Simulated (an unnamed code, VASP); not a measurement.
# CdS (Greenockite): VASP beside the unnamed code

One calculation is typed for both programs; each brings its own data sets and cutoff. How far apart do they land?

Calculated with the unnamed code; plane waves, with VASP 6.6.1 beside it; G0W0 gap at PBE.

The database entry behind the starting cell differs from later determinations by our own check (about 0.35 % long), so it need not match the best structure at ambient conditions.

### Step 1. The starting structure

Symmetry: P6_3mc, No. 186, hexagonal system. Conventional cell: a = 4.108 Å, b = 4.108 Å, c = 6.737 Å, α = 90.00°, β = 90.00°, γ = 120.00°. Cd has 4 S at 2.51 to 2.54 Å nearest. S has 4 Cd at 2.51 to 2.54 Å nearest. Farther neighbours and most contacts between anions are not listed.

### Step 2. VASP: G0W0 gap, PBE

Quasiparticle shifts depend on high empty states and on the cores, so they are the hardest test of two PAW sets.

Lines of VASP's logs that name or quote its potential files are left out.

The run reads the wave functions of an earlier VASP run, which isn't shown here.

Input file INCAR:

```
SYSTEM = CdS
PREC = Accurate
ENCUT = 300
ISMEAR = 0
SIGMA = 0.01
LREAL = .FALSE.
GGA = PE
NBANDS = 424
ALGO = EVGW0
NELMGW = 1
ENCUTGW = 150
NOMEGA = 48
PRECFOCK = Fast
NBANDSGW = 32
LWAVE = .FALSE.
LCHARG = .FALSE.
```

Input file POSCAR:

```
CdS
1.0
    4.1085000000      0.0000000000      0.0000000000
   -2.0542500000      3.5580653714      0.0000000000
    0.0000000000      0.0000000000      6.7370000000
Cd S
2 2
Direct
    0.6666666667      0.3333333333      0.4990026893
    0.3333333333      0.6666666667      0.9990026893
    0.6666666667      0.3333333333      0.8759973107
    0.3333333333      0.6666666667      0.3759973107
```

Input file KPOINTS:

```
Automatic mesh
0
Gamma
3 3 4
0 0 0
```

Potentials, in the order of the species: Cd_GW and S_GW (PBE family, release 64).

The run is started by

```
$ mpirun -np 8 vasp_std
```

Numbers of over 12 decimals in the logs are rounded to 6 here.

Output:

```text
[banner, memory and clock lines left out]
running    8 mpi-ranks, on    1 nodes
 distrk:  each k-point on    8 cores,    1 groups
 distr:  one band on    1 cores,    8 groups

 POSCAR found type information on POSCAR CdS
 POSCAR found :  2 types and       4 ions
|                                                                             |
|           W    W    AA    RRRRR   N    N  II  N    N   GGGG   !!!           |
|           W    W   A  A   R    R  NN   N  II  NN   N  G    G  !!!           |
|           W    W  A    A  R    R  N N  N  II  N N  N  G       !!!           |
|           W WW W  AAAAAA  RRRRR   N  N N  II  N  N N  G  GGG   !            |
|           WW  WW  A    A  R   R   N   NN  II  N   NN  G    G                |
|           W    W  A    A  R    R  N    N  II  N    N   GGGG   !!!           |
|                                                                             |
|     For optimal performance we recommend to set                             |
|       NCORE = 2 up to number-of-cores-per-socket                            |
|     NCORE specifies how many cores store one orbital (NPAR=cpu/NCORE).      |
|     This setting can greatly improve the performance of VASP for DFT.       |
|     The default, NCORE=1 might be grossly inefficient on modern             |
|     multi-core architectures or massively parallel machines. Do your        |
|     Unfortunately you need to use the default for GW and RPA                |
|     calculations (for HF NCORE is supported but not extensively tested      |
|     yet).                                                                   |
|                                                                             |

|                                                                             |
|           W    W    AA    RRRRR   N    N  II  N    N   GGGG   !!!           |
|           W    W   A  A   R    R  NN   N  II  NN   N  G    G  !!!           |
|           W    W  A    A  R    R  N N  N  II  N N  N  G       !!!           |
|           W WW W  AAAAAA  RRRRR   N  N N  II  N  N N  G  GGG   !            |
|           WW  WW  A    A  R   R   N   NN  II  N   NN  G    G                |
|           W    W  A    A  R    R  N    N  II  N    N   GGGG   !!!           |
|                                                                             |
|     The default for ENCUTGWSOFT is different in this version of VASP.       |
|     please manually set ENCUTGWSOFT =150 in the INCAR file.                 |
|                                                                             |

 LDA part: xc-table for (Slater+PW92), standard interpolation
 found WAVECAR, reading the header
 POSCAR, INCAR and KPOINTS ok, starting setup
 FFT: planning ... GRIDC
 FFT: planning ... GRID_SOFT
 FFT: planning ... GRID
 reading WAVECAR
 the WAVECAR file was read successfully
 initial charge from wavefunction

 The Fermi energy was updated, please check that it is located mid-gap
 values below the HOMO (VB) or above the LUMO (CB) will cause erroneous energies
 E-fermi :   3.3797

 calculate exact exchange contribution
 the WAVEDER file was read successfully
energies w=
    0.000    0.000    0.505    0.000    1.008    0.000    1.507    0.000
    2.000    0.000    2.486    0.000    2.963    0.000    3.433    0.000
    3.893    0.000    4.345    0.000    4.789    0.000    5.226    0.000
    5.656    0.000    6.082    0.000    6.503    0.000    6.923    0.000
    7.342    0.000    7.761    0.000    8.184    0.000    8.612    0.000
    9.047    0.000    9.491    0.000    9.947    0.000   10.419    0.000
   10.909    0.000   11.422    0.000   11.961    0.000   12.532    0.000
   13.142    0.000   13.797    0.000   14.507    0.000   15.283    0.000
   16.138    0.000   17.091    0.000   18.163    0.000   19.384    0.000
   20.791    0.000   22.437    0.000   24.396    0.000   26.769    0.000
   29.709    0.000   33.453    0.000   38.382    0.000   45.161    0.000
   55.056    0.000   70.814    0.000   99.727    0.000  169.675    0.000
 responsefunction array rank=     424
 LDA part: xc-table for (Slater+PW92), standard interpolation

 allocating   6 responsefunctions rank=   424
 shmem allocating  48 responsefunctions rank=   424
 response function shared by NCSHMEM nodes    1
 Doing            6  frequencies on each core in blocks of           48
NQ=   1    0.0000    0.0000    0.0000,
|.........|.........|.........|.........|.........|.........|.........|.........
 performed        770000 updates of chi_q(r,r)
 total number of BLAS operations        942.24 Gflops
NQ=   2    0.3333   -0.0000    0.0000,
|.........|.........|.........|.........|.........|.........|.........|.........
 performed       2110000 updates of chi_q(r,r)
 total number of BLAS operations       2824.61 Gflops
NQ=   3    0.3333    0.3333    0.0000,
|.........|.........|.........|.........|.........|.........|.........|.........
 performed       3070000 updates of chi_q(r,r)
 total number of BLAS operations       4179.86 Gflops
NQ=   4    0.0000    0.0000    0.2500,
|.........|.........|.........|.........|.........|.........|.........|.........
 performed       3921000 updates of chi_q(r,r)
 total number of BLAS operations       5253.88 Gflops
NQ=   5    0.3333   -0.0000    0.2500,
|.........|.........|.........|.........|.........|.........|.........|.........
 performed       5424000 updates of chi_q(r,r)
 total number of BLAS operations       7314.84 Gflops
NQ=   6    0.3333    0.3333    0.2500,
|.........|.........|.........|.........|.........|.........|.........|.........
 performed       6492000 updates of chi_q(r,r)
 total number of BLAS operations       8780.48 Gflops
NQ=   7    0.0000    0.0000    0.5000,
|.........|.........|.........|.........|.........|.........|.........|.........
 performed       7262000 updates of chi_q(r,r)
 total number of BLAS operations       9698.77 Gflops
NQ=   8    0.3333   -0.0000    0.5000,
|.........|.........|.........|.........|.........|.........|.........|.........
 performed       8602000 updates of chi_q(r,r)
 total number of BLAS operations      11572.17 Gflops
NQ=   9    0.3333    0.3333    0.5000,
|.........|.........|.........|.........|.........|.........|.........|.........
 performed       9562000 updates of chi_q(r,r)
 total number of BLAS operations      12851.08 Gflops
 resolving degeneracies of screened two electron integrals

 calculate QP shifts <psi_nk| G(iteration)W_0 |psi_nk>: iteration 1
 entering main loop
```

OUTCAR, selected parts (step 2):

```text
ion  position               nearest neighbor table
   1  0.667  0.333  0.499-   4 2.51   4 2.51   4 2.51   3 2.54
   2  0.333  0.667  0.999-   3 2.51   3 2.51   3 2.51   4 2.54
   3  0.667  0.333  0.876-   2 2.51   2 2.51   2 2.51   1 2.54
   4  0.333  0.667  0.376-   1 2.51   1 2.51   1 2.51   2 2.54

  LATTYP: Found a hexagonal cell.
 ALAT       =     4.1085000000
 C/A-ratio  =     1.6397712060

 Subroutine GETGRP returns: Found 12 space group operations
 (whereof  6 operations were pure point group operations)

The static configuration has the point symmetry C_3v.
 The point group associated with its full space group is C_6v.

 Found      9 irreducible k-points:

   k-points           NKPTS =      9   k-points in BZ     NKDIM =     36   number of bands    NBANDS=    424

   dimension x,y,z NGX =    24 NGY =   24 NGZ =   40
   dimension x,y,z NGXF=    48 NGYF=   48 NGZF=   80

   ENCUT  =  300.0 eV  22.05 Ry    4.70 a.u.   5.80  5.80  9.51*2*pi/ulx,y,z

   NELECT =      36.0000    total number of electrons

  energy-cutoff  :      300.00
  volume of cell :       98.48
      direct lattice vectors                 reciprocal lattice vectors
     4.108500000  0.000000000  0.000000000     0.243397834  0.140525805  0.000000000
    -2.054250000  3.558065371  0.000000000     0.000000000  0.281051610  0.000000000
     0.000000000  0.000000000  6.737000000     0.000000000  0.000000000  0.148434021

 k-points in reciprocal lattice and weights: Automatic mesh
   0.00000000  0.00000000  0.00000000       0.028
   0.33333333 -0.00000000  0.00000000       0.167
   0.33333333  0.33333333  0.00000000       0.056
   0.00000000  0.00000000  0.25000000       0.056
   0.33333333 -0.00000000  0.25000000       0.333
   0.33333333  0.33333333  0.25000000       0.111
   0.00000000  0.00000000  0.50000000       0.028
   0.33333333 -0.00000000  0.50000000       0.167
   0.33333333  0.33333333  0.50000000       0.056

 E-fermi :   3.3797

 QP shifts <psi_nk| G(iteration)W_0 |psi_nk>: iteration 1
 for sc-GW calculations column KS-energies equals QP-energies in previous step
 and V_xc(KS)=  KS-energies - (<T + V_ion + V_H > + <T+V_H+V_ion>^1  + <V_x>^1)
 k-point   1 :       0.0000    0.0000    0.0000
  band No.  KS-energies  QP-energies   sigma(KS)   V_xc(KS)     V^pw_x(r,r')   Z            occupation Imag(sigma)
    ...
     15       2.0258       1.1621     -14.4242     -13.2564     -16.5783       0.7395       2.0000       0.0673
     16       2.7017       1.9719     -14.6991     -13.7287     -16.2456       0.7520       2.0000       0.0521
     17       2.7788       1.9627     -14.9495     -13.8605     -16.9211       0.7494       2.0000       0.0674
     18       2.7788       1.9627     -14.9495     -13.8605     -16.9211       0.7494       2.0000       0.0674
     19       3.9807       4.0247      -9.8475      -9.9033      -6.1078       0.7893       0.0000      -0.0631
     20       5.5797       5.7908      -9.7897     -10.0602      -5.5352       0.7808       0.0000      -0.0683
     21       9.2441       9.5609      -9.3301      -9.7402      -4.8691       0.7727       0.0000      -0.0852
     22       9.2441       9.5609      -9.3301      -9.7402      -4.8691       0.7727       0.0000      -0.0852
    ...

 k-point   2 :       0.3333   -0.0000    0.0000
  band No.  KS-energies  QP-energies   sigma(KS)   V_xc(KS)     V^pw_x(r,r')   Z            occupation Imag(sigma)
    ...
     15       0.1832      -0.7558     -13.4466     -12.1583     -15.8013       0.7289       2.0000       0.0867
     16       1.1297       0.2300     -13.7354     -12.5045     -16.0514       0.7309       2.0000       0.0684
     17       1.9240       1.1003     -14.0705     -12.9687     -15.9691       0.7476       2.0000       0.0576
     18       2.1802       1.3287     -14.5244     -13.3827     -16.5753       0.7459       2.0000       0.0632
     19       6.2012       6.4100     -10.4084     -10.6794      -6.2728       0.7702       0.0000      -0.0701
     20       6.7842       6.9976      -9.6281      -9.9025      -5.3800       0.7780       0.0000      -0.0693
     21       8.1000       8.2582      -9.3840      -9.5889      -5.1528       0.7723       0.0000      -0.0901
     22       8.9481       9.1879      -9.6787      -9.9933      -5.1439       0.7624       0.0000      -0.1014
    ...

 k-point   3 :       0.3333    0.3333    0.0000
  band No.  KS-energies  QP-energies   sigma(KS)   V_xc(KS)     V^pw_x(r,r')   Z            occupation Imag(sigma)
    ...
     15      -0.3846      -1.3281     -12.4079     -11.0826     -14.9697       0.7120       2.0000       0.0843
     16       0.8843      -0.0073     -13.4294     -12.2113     -15.6798       0.7320       2.0000       0.0700
     17       0.8843      -0.0073     -13.4294     -12.2113     -15.6798       0.7320       2.0000       0.0700
     18       1.0618       0.1386     -13.5875     -12.3351     -15.7640       0.7372       2.0000       0.0641
     19       7.3764       7.3714      -8.1932      -8.1868      -4.3537       0.7882       0.0000      -0.0740
     20       7.8926       8.3157     -11.3965     -11.9587      -6.7339       0.7527       0.0000      -0.0788
     21       7.8926       8.3157     -11.3965     -11.9587      -6.7339       0.7527       0.0000      -0.0788
     22       9.9799      10.0371      -9.2746      -9.3501      -4.8790       0.7576       0.0000      -0.1081
    ...

 k-point   4 :       0.0000    0.0000    0.2500
  band No.  KS-energies  QP-energies   sigma(KS)   V_xc(KS)     V^pw_x(r,r')   Z            occupation Imag(sigma)
    ...
     15       2.1293       1.2715     -14.4903     -13.3333     -16.6181       0.7414       2.0000       0.0674
     16       2.1293       1.2715     -14.4903     -13.3333     -16.6181       0.7414       2.0000       0.0674
     17       2.6612       1.8386     -14.8597     -13.7585     -16.8585       0.7470       2.0000       0.0674
     18       2.6612       1.8386     -14.8597     -13.7585     -16.8585       0.7470       2.0000       0.0674
     19       4.8688       4.9473     -10.6442     -10.7453      -6.9404       0.7770       0.0000      -0.0678
     20       5.6504       5.8619      -9.8280     -10.1006      -5.5604       0.7760       0.0000      -0.0706
     21       8.9765       9.2436      -9.3026      -9.6492      -4.8593       0.7707       0.0000      -0.0923
     22       9.3135       9.6280      -9.3292      -9.7373      -4.8679       0.7706       0.0000      -0.0863
    ...

[... 4 further parts left out ...]
```

[end of part 1 of 2]

[Lines on the potential files, build, host, timing and source positions are cut from VASP's logs without a mark.]

[Logs are printed without paths, hosts, clocks, repeated set-up lines and the standing remarks that a program may print on its own settings, such as how far it seeks lower states.]

[Hosts, paths, dates, database ids (printed as entryN), source tags and the programs' standing remarks are cut or masked in the printed files.]
